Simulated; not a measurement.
Does Ti2CuS4 in Fd-3m form from CuS2 and TiS?

Plane-wave DFT with scalar-relativistic PAW potentials, cutoff 420 eV, Γ-centred meshes chosen by cell and gap, Gaussian smearing with energies taken to zero width. Every cell was relaxed (cell and atoms) in a run of its own, within the symmetry of its start. Functional: PBE.

The ternary relaxed to Fd-3m, 14 atoms in the computed cell, a = 10.019 Å; sites (symmetry × multiplicity) Ti .-3m × 16, Cu -43m × 8, S .3m × 32.

Total energies hold large constants for each element; a whole number of eV per atom of each element is taken off below, which cancels in a balanced reaction.

```csv
compound,lowest structure computed,structures tried,V (Å³/atom),gap on mesh (eV),"E (eV per formula unit, common shift removed)"
Ti2CuS4,Fd-3m,1,17.96,0.00,-7.9675
CuS2,Pa-3,4,16.44,0.00,-0.5888
TiS,P-6m2,6,14.89,0.00,-2.7093
```

**Question.** Balance the reaction and work out its energy at 0 K.

**Answer.** The balance is CuS2 + 2 TiS → Ti2CuS4. ΔE = -1.960 eV per formula unit, -280 meV/atom, and the volume changes by 15.5 %. The ternary lies below these binaries, so it can form from them; whether it is stable also hangs on other ternaries and on other oxidation states, which this balance leaves out. Against the elements it is bound by 1.17 eV/atom, 4 times the size of this reaction energy: most of the binding is already in the binaries, and stability is decided by the small rest. A lower form of a binary that wasn't tried would raise the value, and a lower form of the ternary would lower it.

Cost: 6 timed runs behind this needed 5.4 s to 3.5 min of wall time each (median 32 s), on 1 to 10 threads of Arm Neoverse V1 or Intel Xeon Platinum 8259CL (Skylake/Cascade Lake), where recorded. Launch command of the longest: `dft run input.yaml --threads 1 --pin off --max-ram 2560MiB --backend cpu --events-out ev --progress --plain --runs-dir out`. Some hosts were shared, so the times are rough. The program was a development build.
